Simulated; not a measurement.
Crystal: WO3.

```
CELL_PARAMETERS angstrom
7.29800 0.00000 0.00000
-3.64900 6.32025 0.00000
0.00000 0.00000 3.89900
ATOMIC_POSITIONS crystal
W 0.00000 0.50000 0.00000
W 0.50000 0.50000 0.00000
W 0.50000 0.00000 0.00000
O 0.42400 0.21200 0.00000
O 0.21200 0.78800 0.00000
O 0.78800 0.57600 0.00000
O 0.57600 0.78800 0.00000
O 0.78800 0.21200 0.00000
O 0.21200 0.42400 0.00000
O 0.00000 0.50000 0.50000
O 0.50000 0.50000 0.50000
O 0.50000 0.00000 0.50000
```

```yaml
Program: an electronic-structure code
Task: relaxation of cell and atoms
Functional: BLYP
Potentials_or_basis: built-in PAW
Cutoff: "420 eV (not typed: the program's choice for these potentials)"
k_mesh: 3 × 3 × 5
Occupations: fermi-dirac, width 0.05 eV
Spin: no spin polarisation
```

At the start: volume 14.99 Å³/atom.

Question: How do energy, volume and symmetry change on relaxing?

Answer: It ends after 8 steps and the volume is 15.62 Å³/atom (+4.3 %); space group P6/mmm (No. 191, to 0.05 Å).

Step by step:
| step | energy change (eV) | largest force (eV/Å) | volume (Å³) |
| --- | --- | --- | --- |
| 1 | 0.0000 | 0.2508 | 179.84 |
| 2 | -0.3616 | 0.1179 | 188.05 |
| 3 | -0.3729 | 0.0065 | 187.15 |
| 4 | -0.3734 | 0.0010 | 187.05 |
| 5 | -0.4190 | 0.0012 | 187.05 |
| 6 | -0.4180 | 0.0017 | 187.44 |
| 7 | -0.4178 | 0.0009 | 187.49 |
| 8 | -0.4200 | 0.0009 | 187.49 |

Final structure:
```
W O
1.0
     7.49669    0.00000    0.00000
    -3.74834    6.49232    0.00000
     0.00000    0.00000    3.85219
W O
3 9
Direct
  0.00000 0.50000 0.00000
  0.50000 0.50000 0.00000
  0.50000 0.00000 0.00000
  0.42930 0.21465 0.00000
  0.21465 0.78535 0.00000
  0.78535 0.57070 0.00000
  0.57070 0.78535 0.00000
  0.78535 0.21465 0.00000
  0.21465 0.42930 0.00000
  0.00000 0.50000 0.50000
  0.50000 0.50000 0.50000
  0.50000 0.00000 0.50000
```

Caveat: the plane-wave basis is chosen anew once the cell has moved, so the energies of steps on either side of that aren't comparable; the pressure holds a Pulay correction of +0.7 GPa for the finite cutoff; the PAW data sets come from PBE, with cores solved anew for the run's functional, which leaves a small shift of forces and pressure.

Cost: a run of the BLYP cell relaxation behind this (12 atoms in its input) took 17 s of wall time on 4 threads of Arm Neoverse V2, with a peak memory of 0.59 GiB. Command: `dft run input.yaml --threads 4 --pin off --max-ram 11264MiB --backend cpu --events-out ev --progress --plain --runs-dir out`. The host was shared, so the time is rough. The program was a development build.
